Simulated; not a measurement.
# CuSbSe2: lattice vibrations and screening, part 2 of 2

The task, for CuSbSe2: relax to small forces and stress, get the zone-centre modes and read the electric field gradients at the nuclei.

DFT PBE+D3(BJ), scalar-relativistic, plane waves, PAW.

## Step 4: Electric field gradients at the nuclei

File input.yaml:

```yaml
crystal:
  lattice:
    - [6.3257612757, 0.0, 0.0]
    - [0.0, 3.9717978955, 0.0]
    - [0.0, 0.0, 14.7114052793]
  atoms:
    - { symbol: Cu, position: [0.245947575, 0.75, 0.6710937953] }
    - { symbol: Cu, position: [0.754052425, 0.25, 0.3289062047] }
    - { symbol: Cu, position: [0.745947575, 0.75, 0.8289062047] }
    - { symbol: Cu, position: [0.254052425, 0.25, 0.1710937953] }
    - { symbol: Sb, position: [0.2810575448, 0.75, 0.4462613344] }
    - { symbol: Sb, position: [0.2189424552, 0.25, 0.9462613344] }
    - { symbol: Sb, position: [0.7810575448, 0.75, 0.0537386656] }
    - { symbol: Sb, position: [0.7189424552, 0.25, 0.5537386656] }
    - { symbol: Se, position: [0.8780268334, 0.25, 0.1749036576] }
    - { symbol: Se, position: [0.8773145646, 0.75, 0.404081408] }
    - { symbol: Se, position: [0.1219731666, 0.75, 0.8250963424] }
    - { symbol: Se, position: [0.3780268334, 0.25, 0.3250963424] }
    - { symbol: Se, position: [0.3773145646, 0.75, 0.095918592] }
    - { symbol: Se, position: [0.1226854354, 0.25, 0.595918592] }
    - { symbol: Se, position: [0.6226854354, 0.25, 0.904081408] }
    - { symbol: Se, position: [0.6219731666, 0.75, 0.6749036576] }
basis:
  ecutwfc: 420
kpoints:
  mp_grid: { grid: [6, 10, 4] }
hamiltonian:
  xc: pbe
  dispersion: d3bj
scf:
  occupations: { method: fixed }
output:
  forces: true
  stress: true
  eigenvalues: true
  efg: {}
checkpoint:
  read: start.run
  write: ck
  compress: false
  write_wavefunctions: false
  write_every: 100000
```

Launch:

```bash
$ dft run input.yaml --threads 8 --pin off --max-ram 22528MiB --backend cpu --events-out ev --progress --plain --runs-dir out
```

The program printed:

```text
Warning: RAYON_NUM_THREADS=8 ignored (pool sized by the plan → 8); use --threads N
Sb: output.efg is read without spin–orbit coupling, which moves field gradients at and beside such atoms by some per cent and up to a factor of two; PAW files take it under magnetization.noncollinear and magnetization.spin_orbit
Engine: dft, x86_64-unknown-linux-gnu
Pseudopotentials: kind: paw
Pseudopotential: Cu, paw, valence charge 19, recommended cutoff 420 eV (normal), Cu.paw
Pseudopotential: Sb, paw, valence charge 15, recommended cutoff 420 eV (normal), Sb.paw
Pseudopotential: Se, paw, valence charge 16, recommended cutoff 420 eV (normal), Se.paw
Functional definition: PBE
  parameter kappa = 0.804
  parameter beta = 0.06672455060314922
  exchange = pbe_x(kappa = kappa, mu = beta*pi^2/3)
  correlation = pbe_c(beta = beta)
Crystal: 16 atoms, lattice volume = 369.619 Å³
Basis set: ecut = 420 eV, 7237 PW (Γ), exchange–correlation on 90×54×200 points (8 copies of the dense FFT grid, shifted against one another)
Bands: 159, of which v1, the nominal top of the filled ones, is band 132 counted from 1 (131 counted from 0)
Symmetry: 8 space group operations
Space group: Pnma (ITA 62), of the structure as read, at distance tolerance 7.2e-5 Å
k-points: 72 of 240
Non-local potential: Cu, projectors of the file, l = 0: 3, l = 1: 2, l = 2: 3, l = 3: 1
Non-local potential: Sb, projectors of the file, l = 0: 2, l = 1: 2, l = 2: 2, l = 3: 2
Non-local potential: Se, projectors of the file, l = 0: 2, l = 1: 2, l = 2: 3, l = 3: 1
PAW form: soft (Blöchl's): semilocal exchange-correlation on the pseudo side does not see the compensation charge
PAW one-centre angular grid: Cu, 590 points (default); XC on 64 Gauss nodes
PAW one-centre angular grid: Sb, 590 points (default); XC on 64 Gauss nodes
PAW one-centre angular grid: Se, 590 points (default); XC on 64 Gauss nodes
Initial density: read from a saved state, or passed on in memory by an earlier SCF of this step, an earlier step, the calling program or the single point that the run made first
Initial wavefunctions: pseudopotential atomic-orbital guess
Functional: x = pbe(κ = 0.804, μ = 0.2195149727645171), c = pbe(β = 0.06672455060314922)
iter 1 solved again at ethr=3.88e-8 eV; its pass at ethr=3.10e-3 eV (dr2=1.02e-4 eV) is discarded
SCF iter   1: F=—  HF=-96200.911786 eV  |F-HF|=—  |Δ(HF+E_count)|=         —  Δρ=3.52e-7  dr2=3.01e-10  ethr=3.88e-8  ⟨swp⟩=4.0  Hψ=68096  notcnv=0  defer=1793
eigensolver tolerance schedule: the retry pair's looser diagonalisation over-reported the residual by 340966.90 of it (diagonalisation noise at an unbounded share of the residual, at the tolerance the schedule requests for it); recorded, not acted on — ethr = c·dr2/N_el stays at c = 1.0e-1
preconditioner: auto → Resta (q_TF=auto, 2.579 Å⁻¹)  ε∞=6.1  [insulator: Δε(μ)=0.445 eV  Ē_g=9.030 eV  n_scr=114 (ndim 8)  ℏωp=20.4 eV  f_vac=0.060  ε∞_Penn≈6.1]
SCF iter   2: F=—  HF=-96200.911695 eV  |F-HF|=—  |Δ(HF+E_count)|=   9.14e-5  Δρ=1.72e-7  dr2=9.29e-11  ethr=1.00e-12  ⟨swp⟩=13.6  Hψ=69637  notcnv=0
SCF iter   3: F=-96200.911695 eV  HF=-96200.911695 eV  |F-HF|=0.00e0  |Δ(HF+E_count)|=  5.82e-11  Δρ=1.18e-7  dr2=2.71e-11  ethr=1.00e-12  ⟨swp⟩=1.0  Hψ=21232  notcnv=0
automatic band count: iteration 3 solves 153 bands in place of 159: the levels show a gap, and the empty bands left out lie too high to hold charge; the band table lists the bands solved (type scf.n_extra_bands for more)
SCF 1 converged in 3 iterations: F = -96200.911695 eV  dr2 = 2.71e-11
SCF converged after 3 iterations
Free energy (F): -96200.911695 eV
Harris-Foulkes:  -96200.911695 eV  (|F-HF|=0.00e0)
Internal energy: -96200.911695 eV  (E = F + TS)
E sigma→0 (E₀):  -96200.911695 eV
Fermi energy:    9.798313 eV
--- Per-component energies (eV) ---
  E_band       = -5525.220622
  E_kinetic    = 2977.070041
  E_local      = -47833.369622  (includes V_loc(G=0)·N_el)
  E_nonlocal   = -1728.144960
  E_hartree    = 22380.956620
  E_xc         = -1743.454008
  E_vxc        = -1629.664458  (∫ρ·V_xc dr)
  E_paw        = -40265.158647  (= ΣΔE_a)
  E_vpaw       = -2073.021282  (= ΣTr[D̂ρ^β])
  E_aug_tail   = -0.003553  (compensation charges beyond the density's cutoff)
  E_ewald      = -29982.282258
  E_disp       = -6.525308  (pairwise vdW)
  E_smearing   = -0.000000  (= −TS)
  E_closure    = -0.000000  (closes the sum)
  Σ components = -96200.911695   (vs F -96200.911695, Δ=0.00e0)
--- Forces (eV/Å), atoms counted from 1 ---
  atom   1  Cu    -0.00007358    -0.00000000     0.00046071
  atom   2  Cu     0.00007358    -0.00000000    -0.00046071
  atom   3  Cu    -0.00007358    -0.00000000    -0.00046071
  atom   4  Cu     0.00007358     0.00000000     0.00046071
  atom   5  Sb     0.00041040     0.00000000    -0.00011309
  atom   6  Sb    -0.00041040     0.00000000    -0.00011309
  atom   7  Sb     0.00041040    -0.00000000     0.00011309
  atom   8  Sb    -0.00041040    -0.00000000     0.00011309
  atom   9  Se    -0.00010729     0.00000000    -0.00020406
  atom  10  Se    -0.00003485     0.00000000    -0.00008423
  atom  11  Se     0.00010729     0.00000000     0.00020406
  atom  12  Se    -0.00010729     0.00000000     0.00020406
  atom  13  Se    -0.00003485    -0.00000000     0.00008423
  atom  14  Se     0.00003485     0.00000000     0.00008423
  atom  15  Se     0.00003485     0.00000000    -0.00008423
  atom  16  Se     0.00010729     0.00000000    -0.00020406
  max |Σ_I F_I| component: 1.24e-17 eV/Å
--- Stress (GPa, compression-positive) ---
       -0.000798       0.000000       0.000000
        0.000000      -0.001205       0.000000
        0.000000       0.000000      -0.002599
  P = ⅓ Tr σ = -0.0015 GPa (-0.015 kbar)
--- PAW observables at the nuclei: V_zz in 10²¹ V/m², potentials from the cell's mean, atoms counted from 1 ---
  atom   1  Cu V_zz =    +0.503898   η = 0.8660   by run symmetry: allowed
            electrostatic potential = -3756.753885 V   contact ρ = none
  atom   2  Cu V_zz =    +0.503898   η = 0.8660   by run symmetry: allowed
            electrostatic potential = -3756.753885 V   contact ρ = none
  atom   3  Cu V_zz =    +0.503898   η = 0.8660   by run symmetry: allowed
            electrostatic potential = -3756.753885 V   contact ρ = none
  atom   4  Cu V_zz =    +0.503898   η = 0.8660   by run symmetry: allowed
            electrostatic potential = -3756.753885 V   contact ρ = none
  atom   5  Sb V_zz =   -16.594831   η = 0.2085   by run symmetry: allowed
            electrostatic potential = -8407.602546 V   contact ρ = none
  atom   6  Sb V_zz =   -16.594831   η = 0.2085   by run symmetry: allowed
            electrostatic potential = -8407.602546 V   contact ρ = none
  atom   7  Sb V_zz =   -16.594831   η = 0.2085   by run symmetry: allowed
            electrostatic potential = -8407.602546 V   contact ρ = none
  atom   8  Sb V_zz =   -16.594831   η = 0.2085   by run symmetry: allowed
            electrostatic potential = -8407.602546 V   contact ρ = none
  atom   9  Se V_zz =   -16.180501   η = 0.1537   by run symmetry: allowed
            electrostatic potential = -4711.392108 V   contact ρ = none
  atom  10  Se V_zz =   +22.956118   η = 0.1870   by run symmetry: allowed
            electrostatic potential = -4711.484459 V   contact ρ = none
  atom  11  Se V_zz =   -16.180501   η = 0.1537   by run symmetry: allowed
            electrostatic potential = -4711.392108 V   contact ρ = none
  atom  12  Se V_zz =   -16.180501   η = 0.1537   by run symmetry: allowed
            electrostatic potential = -4711.392108 V   contact ρ = none
  atom  13  Se V_zz =   +22.956118   η = 0.1870   by run symmetry: allowed
            electrostatic potential = -4711.484459 V   contact ρ = none
  atom  14  Se V_zz =   +22.956118   η = 0.1870   by run symmetry: allowed
            electrostatic potential = -4711.484459 V   contact ρ = none
  atom  15  Se V_zz =   +22.956118   η = 0.1870   by run symmetry: allowed
            electrostatic potential = -4711.484459 V   contact ρ = none
  atom  16  Se V_zz =   -16.180501   η = 0.1537   by run symmetry: allowed
            electrostatic potential = -4711.392108 V   contact ρ = none
--- Band table (eV; the first three rows and the last of 72) ---
  k-point 0: bands = ["-102.1537", "-102.1537", "-102.1537", "-102.1537", "-59.5617", "-59.5617", "-59.5616", "-59.5616", "-59.5559", "-59.5559", "-59.5559", "-59.5559", "-59.5290", "-59.5290", "-59.5290", "-59.5289", "-38.1584", "-38.1584", "-38.1584", "-38.1584", "-38.1575", "-38.1575", "-38.1575", "-38.1575", "-38.0928", "-38.0928", "-38.0928", "-38.0928", "-38.0925", "-38.0925", "-38.0924", "-38.0924", "-38.0897", "-38.0897", "-38.0896", "-38.0896", "-38.0726", "-38.0726", "-38.0725", "-38.0725", "-38.0635", "-38.0635", "-38.0634", "-38.0633", "-38.0487", "-38.0487", "-38.0485", "-38.0485", "-37.9645", "-37.9645", "-37.9643", "-37.9643", "-37.9625", "-37.9625", "-37.9624", "-37.9624", "-19.9216", "-19.9216", "-19.9214", "-19.9214", "-19.9161", "-19.9161", "-19.9154", "-19.9154", "-19.8744", "-19.8744", "-19.8741", "-19.8741", "-19.8638", "-19.8638", "-19.8532", "-19.8532", "-19.8503", "-19.8503", "-19.8502", "-19.8502", "-4.8469", "-4.6095", "-4.3165", "-3.9364", "-3.4273", "-3.3550", "-3.2738", "-3.1108", "0.5336", "0.6400", "0.6656", "1.0358", "3.6175", "4.0111", "4.6598", "5.0766", "5.1875", "5.6662", "5.7452", "5.7775", "5.9777", "6.0410", "6.2789", "6.3047", "6.3143", "6.3572", "6.4003", "6.4422", "6.7138", "6.7708", "6.7776", "6.8128", "7.1054", "7.1801", "7.1885", "7.4956", "7.6016", "7.6016", "7.6623", "7.6857", "7.8642", "7.8650", "7.9671", "8.0009", "8.2417", "8.3282", "8.4753", "8.8945", "9.0803", "9.3959", "9.4691", "9.5544", "9.5727", "9.5911", "9.6230", "9.7618", "10.5999", "10.7667", "11.0624", "11.3306", "11.4094", "11.5529", "11.7376", "12.0789", "12.1210", "12.2041", "12.5009", "12.6263", "13.5380", "13.9996", "14.3559", "14.7534", "14.7575", "15.7226", "15.7284", "15.8948", "15.9881"]
  k-point 1: bands = ["-102.1537", "-102.1537", "-102.1537", "-102.1537", "-59.5617", "-59.5617", "-59.5616", "-59.5616", "-59.5559", "-59.5559", "-59.5559", "-59.5559", "-59.5290", "-59.5290", "-59.5290", "-59.5290", "-38.1584", "-38.1584", "-38.1584", "-38.1584", "-38.1575", "-38.1575", "-38.1575", "-38.1575", "-38.0928", "-38.0928", "-38.0928", "-38.0928", "-38.0925", "-38.0925", "-38.0924", "-38.0924", "-38.0897", "-38.0897", "-38.0896", "-38.0896", "-38.0726", "-38.0726", "-38.0725", "-38.0725", "-38.0635", "-38.0635", "-38.0634", "-38.0634", "-38.0487", "-38.0487", "-38.0485", "-38.0485", "-37.9645", "-37.9645", "-37.9643", "-37.9643", "-37.9625", "-37.9625", "-37.9624", "-37.9624", "-19.9216", "-19.9216", "-19.9214", "-19.9214", "-19.9161", "-19.9161", "-19.9154", "-19.9154", "-19.8744", "-19.8744", "-19.8742", "-19.8741", "-19.8638", "-19.8638", "-19.8532", "-19.8532", "-19.8503", "-19.8503", "-19.8502", "-19.8502", "-4.8244", "-4.6689", "-4.2381", "-3.9815", "-3.4261", "-3.3888", "-3.2249", "-3.1235", "0.5346", "0.5790", "0.7636", "0.9945", "3.6560", "3.9189", "4.7754", "5.0598", "5.2449", "5.5568", "5.7494", "5.7722", "5.9530", "6.0553", "6.2846", "6.3026", "6.3190", "6.3629", "6.4063", "6.4463", "6.7217", "6.7700", "6.7750", "6.8014", "7.0277", "7.1306", "7.2995", "7.4777", "7.6006", "7.6008", "7.6567", "7.6777", "7.8552", "7.8590", "7.9806", "8.0032", "8.3333", "8.3907", "8.4880", "8.7682", "9.0925", "9.2965", "9.5098", "9.5297", "9.5562", "9.6037", "9.7266", "9.7813", "10.5543", "10.9218", "10.9472", "11.2767", "11.4864", "11.5684", "11.6897", "11.9314", "12.1527", "12.2400", "12.5242", "12.6130", "13.5930", "13.9346", "14.4202", "14.7057", "14.9706", "15.5277", "15.7901", "15.8125", "16.0600"]
  k-point 2: bands = ["-102.1537", "-102.1537", "-102.1537", "-102.1537", "-59.5617", "-59.5617", "-59.5616", "-59.5616", "-59.5559", "-59.5559", "-59.5559", "-59.5559", "-59.5290", "-59.5290", "-59.5290", "-59.5290", "-38.1584", "-38.1584", "-38.1584", "-38.1584", "-38.1575", "-38.1575", "-38.1575", "-38.1575", "-38.0928", "-38.0928", "-38.0928", "-38.0928", "-38.0925", "-38.0925", "-38.0924", "-38.0924", "-38.0897", "-38.0897", "-38.0896", "-38.0896", "-38.0726", "-38.0726", "-38.0725", "-38.0725", "-38.0635", "-38.0635", "-38.0634", "-38.0634", "-38.0487", "-38.0487", "-38.0485", "-38.0485", "-37.9645", "-37.9645", "-37.9643", "-37.9643", "-37.9625", "-37.9625", "-37.9624", "-37.9624", "-19.9216", "-19.9216", "-19.9214", "-19.9214", "-19.9161", "-19.9161", "-19.9154", "-19.9154", "-19.8744", "-19.8744", "-19.8741", "-19.8741", "-19.8638", "-19.8638", "-19.8532", "-19.8532", "-19.8503", "-19.8503", "-19.8502", "-19.8502", "-4.7603", "-4.7603", "-4.0981", "-4.0981", "-3.4171", "-3.4171", "-3.1626", "-3.1626", "0.5445", "0.5445", "0.8897", "0.8897", "3.7661", "3.7661", "4.9641", "4.9641", "5.3812", "5.3812", "5.7603", "5.7603", "5.9779", "5.9779", "6.2955", "6.2955", "6.3583", "6.3583", "6.4319", "6.4319", "6.7452", "6.7452", "6.7855", "6.7855", "7.0361", "7.0361", "7.4141", "7.4141", "7.5999", "7.5999", "7.6621", "7.6621", "7.8519", "7.8519", "7.9997", "7.9997", "8.4570", "8.4570", "8.5582", "8.5582", "9.1615", "9.1615", "9.5165", "9.5165", "9.5817", "9.5817", "9.7983", "9.7983", "10.6954", "10.6954", "11.1283", "11.1283", "11.6156", "11.6156", "11.6886", "11.6886", "12.2155", "12.2155", "12.5737", "12.5737", "13.7505", "13.7505", "14.5758", "14.5758", "15.4861", "15.4861", "15.5852", "15.5852", "15.9643"]
  k-point 71: bands = ["-102.1537", "-102.1537", "-102.1537", "-102.1537", "-59.5617", "-59.5617", "-59.5617", "-59.5617", "-59.5560", "-59.5560", "-59.5560", "-59.5560", "-59.5290", "-59.5290", "-59.5290", "-59.5290", "-38.1585", "-38.1585", "-38.1585", "-38.1585", "-38.1572", "-38.1572", "-38.1572", "-38.1572", "-38.0929", "-38.0929", "-38.0929", "-38.0929", "-38.0924", "-38.0924", "-38.0924", "-38.0924", "-38.0896", "-38.0896", "-38.0896", "-38.0896", "-38.0724", "-38.0724", "-38.0724", "-38.0724", "-38.0635", "-38.0635", "-38.0635", "-38.0635", "-38.0486", "-38.0486", "-38.0486", "-38.0486", "-37.9645", "-37.9645", "-37.9645", "-37.9645", "-37.9622", "-37.9622", "-37.9622", "-37.9622", "-19.9214", "-19.9214", "-19.9214", "-19.9214", "-19.9128", "-19.9128", "-19.9128", "-19.9128", "-19.8744", "-19.8744", "-19.8744", "-19.8744", "-19.8616", "-19.8616", "-19.8616", "-19.8616", "-19.8458", "-19.8458", "-19.8458", "-19.8458", "-3.4855", "-3.4855", "-3.4855", "-3.4855", "-3.3409", "-3.3409", "-3.3409", "-3.3409", "0.1151", "0.1151", "0.1151", "0.1151", "3.8549", "3.8549", "3.8549", "3.8549", "5.0096", "5.0096", "5.0096", "5.0096", "5.7353", "5.7353", "5.7353", "5.7353", "6.4166", "6.4166", "6.4166", "6.4166", "6.6639", "6.6639", "6.6639", "6.6639", "7.0693", "7.0693", "7.0693", "7.0693", "7.6371", "7.6371", "7.6371", "7.6371", "7.7898", "7.7898", "7.7898", "7.7898", "8.0518", "8.0518", "8.0518", "8.0518", "8.6190", "8.6190", "8.6190", "8.6190", "8.9495", "8.9495", "8.9495", "8.9495", "10.2437", "10.2437", "10.2437", "10.2437", "11.7036", "11.7036", "11.7036", "11.7036", "12.9837", "12.9837", "12.9837", "12.9837", "14.0784", "14.0784", "14.0784", "14.0784", "15.7093", "15.7093", "15.7093", "15.7093", "16.4660"]
```

Wall time 71 s (8 threads of Intel Xeon at 2.50GHz (Skylake/Cascade Lake), shared host); peak memory 4.1 GiB.

One row a distinct site:

```tsv
atom	V_zz (10²¹ V/m²)	η
Cu1	0.504	0.87
Sb5	-16.59	0.21
Se9	-16.18	0.15
Se10	22.96	0.19
```

## Step 5: What came out

This closing draws on all 2 parts.

| quantity | value |
| --- | --- |
| largest V_zz, in size | 22.96 ×10²¹ V/m² at Se |

**Reading.** 1 run did not end normally (timeout), so the aim is met only in part. Se10 feels the strongest gradient, 22.96 ×10²¹ V/m². η reaches 0.87, at a site without such an axis as would force it to zero. Spin-orbit coupling is left out, which matters for gradients at heavy nuclei. Spin-orbit coupling is left out, which matters for the bands of Sb.
